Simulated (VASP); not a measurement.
# ScB12: electric field gradients with r2SCAN

ScB12:

```
Sc B
1.0
     0.00000    3.70206    3.70206
     3.70206    0.00000    3.70206
     3.70206    3.70206    0.00000
Sc B
1 12
Direct
  0.00000 0.00000 0.00000
  0.83864 0.16136 0.50000
  0.16136 0.83864 0.50000
  0.50000 0.83864 0.16136
  0.16136 0.50000 0.50000
  0.50000 0.50000 0.83864
  0.50000 0.50000 0.16136
  0.50000 0.83864 0.50000
  0.16136 0.50000 0.83864
  0.83864 0.50000 0.50000
  0.50000 0.16136 0.50000
  0.83864 0.50000 0.16136
  0.50000 0.16136 0.83864
```

The cell comes from a database or a generator and needn't be the stable form of this composition.

```
Program                : VASP 6.6.1
Task                   : electric field gradients
Functional             : r2SCAN
Potentials or basis    : VASP PAW PBE potentials, release 64 (Sc_sv, B)
Cutoff                 : 520 eV
k mesh                 : 8 × 8 × 8
Occupations            : fermi-dirac, width 0.05 eV
Spin                   : no spin polarisation
Dipole correction      : no
Further INCAR settings : ALGO = Normal; EDIFF = 1e-08; NBANDS = 36
```

```yaml
Pressure: -0.1 GPa
Largest_force: 0.010 eV/Å
Band_gap_on_the_k_mesh: none (metal or under the smearing width)
```

Forces on the atoms (eV/Å):
```
Sc   0.000  0.000  0.000
B    0.007 -0.007  0.000
B   -0.007  0.007  0.000
B    0.000  0.007 -0.007
B    0.000  0.007  0.007
B   -0.007 -0.007  0.000
B    0.007  0.007  0.000
B   -0.007  0.000 -0.007
B   -0.007  0.000  0.007
B    0.000 -0.007 -0.007
B    0.007  0.000  0.007
B    0.007  0.000 -0.007
B    0.000 -0.007  0.007
```

Levels at points of the mesh, in eV from the Fermi level:
```tsv
k point	band 19	band 20	band 21	band 22	band 23	band 24	band 25	band 26	band 27	band 28
(0.00, 0.00, 0.00)	-1.47	-1.47	-1.47	-0.89	-0.89	3.06	3.06	3.06	3.27	3.27
(0.50, 0.00, 0.00)	-3.81	-2.39	-2.39	-1.29	-1.29	1.86	1.86	2.25	2.25	2.79
(0.50, 0.50, 0.00)	-4.18	-2.22	-2.22	-2.01	-1.61	-1.61	-1.58	2.48	2.99	3.39
```

Electric field gradients, principal values (V/Å²):
| atom | Vxx | Vyy | Vzz |
| --- | --- | --- | --- |
| 1 Sc | -0.001 | -0.001 | 0.002 |
| 2 B | -0.867 | -14.032 | 14.899 |
| 3 B | -0.867 | -14.032 | 14.899 |
| 4 B | -0.867 | -14.032 | 14.899 |
| 5 B | -0.867 | -14.032 | 14.899 |
| 6 B | -0.867 | -14.032 | 14.899 |
| 7 B | -0.867 | -14.032 | 14.899 |
| 8 B | -0.867 | -14.032 | 14.899 |
| 9 B | -0.867 | -14.032 | 14.899 |
| 10 B | -0.867 | -14.032 | 14.899 |
| 11 B | -0.867 | -14.032 | 14.899 |
| 12 B | -0.867 | -14.032 | 14.899 |
| 13 B | -0.867 | -14.032 | 14.899 |

Wall time 9.9 min on 1 thread of Intel(R) Xeon(R) Platinum 8488C (Sapphire Rapids), on a shared host, peak memory 0.3 GiB.

Caveat: the PAW data sets were made with another functional, which shifts forces and pressure a little.
